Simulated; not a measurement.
HgBr: do energies and stresses tell the same story?

Level of theory: DFT r2SCAN, scalar-relativistic, plane waves, PAW.

Settings: cutoff 500 eV, Γ-centred mesh 8×8×8 on the computed 4-atom cell, Gaussian smearing of 0.02 eV; no spin polarisation.

Relaxed cell: I4/mmm, a = 4.738 Å, b = 4.738 Å, c = 11.270 Å, α = 90.00°, β = 90.00°, γ = 90.00°, 4 atoms in the primitive cell. Whether it is the stable form of this composition wasn't checked.

Energies at zero smearing and pressures from the stress tensor, at volumes with shape and atoms relaxed:
```
V (Å³/atom) E − E(first) (meV/atom) P (GPa)
     29.728                     0.00    1.189
     30.677                    -4.97    0.520
     31.625                    -6.45    0.007
     32.574                    -5.25   -0.391
     33.523                    -2.01   -0.692
```

Question: Check P = −dE/dV between neighbouring volumes, and get the bulk modulus from the pressures alone.

Answer: With 1 eV/Å³ = 160.2 GPa:
| middle V (Å³/atom) | −ΔE/ΔV (GPa) | mean P (GPa) |
| --- | --- | --- |
| 30.202 | 0.839 | 0.854 |
| 31.151 | 0.250 | 0.264 |
| 32.100 | -0.203 | -0.192 |
| 33.048 | -0.546 | -0.541 |

The two differ by 0.016 GPa at most. The mean of two end pressures misses the average over a step by about ΔV² P″/12, up to 0.016 GPa here; with that taken off 0.003 GPa remains. Around V = 31.625 Å³/atom, the two neighbours give B = −V ΔP/ΔV = 31.625 × 0.910 / 1.898 = 15.2 GPa, against B0 = 15.0 GPa from the Birch–Murnaghan fit of the energies.

Spin–orbit coupling is left out, which can shift energies with elements as heavy as these.

Cost: 6 runs of about 6.7 core-minutes in all, on Intel Xeon 6975P-C (Granite Rapids) (shared hosts).